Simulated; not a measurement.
(100) slab cut from the bulk of CsHgCl3, Pm-3m (No. 221); the slab's formula is Cs3Hg2Cl7:

```
CELL_PARAMETERS angstrom
5.26939 0.00000 0.00000
0.00000 5.26939 0.00000
0.00000 0.00000 25.53877
ATOMIC_POSITIONS crystal
Cs 0.00000 0.00000 0.29367
Cl 0.50000 0.50000 0.29367
Hg 0.50000 0.50000 0.39684
Cl 0.00000 0.50000 0.39684
Cl 0.50000 0.00000 0.39684
Cs 0.00000 0.00000 0.50000
Cl 0.50000 0.50000 0.50000
Hg 0.50000 0.50000 0.60316
Cl 0.00000 0.50000 0.60316
Cl 0.50000 0.00000 0.60316
Cs 0.00000 0.00000 0.70633
Cl 0.50000 0.50000 0.70633
```

Level of theory: DFT PBEsol, scalar-relativistic, plane waves, PAW. Settings: cutoff 420 eV, Γ-centred mesh 7×7×1 on the computed 12-atom cell, Gaussian smearing of 0.10 eV; no spin polarisation. A dipole correction removes the field between periodic images along c.

**Question.** What forces act on the atoms?

**Answer.**
```tsv
atom	Fx (eV/Å)	Fy (eV/Å)	Fz (eV/Å)
Cs1	0.000	0.000	0.460
Cl2	0.000	0.000	-0.159
Hg3	0.000	0.000	-0.187
Cl4	0.000	0.000	-0.058
Cl5	0.000	0.000	-0.058
Cs6	0.000	0.000	0.000
Cl7	0.000	0.000	0.000
Hg8	0.000	0.000	0.187
Cl9	0.000	0.000	0.058
Cl10	0.000	0.000	0.058
Cs11	0.000	0.000	-0.460
Cl12	0.000	0.000	0.159
```

Spin–orbit coupling is left out, which can shift energies with elements as heavy as these.

Wall-clock times: PBEsol cell relaxation (5 atoms), 9.4 s on one thread of Intel Xeon 6975P-C (Granite Rapids); PBEsol single point (12 atoms), 37 s on one thread (processor not recorded). Each time covers all that its run computed. Some hosts were shared, so the times are rough. The program was a development build.
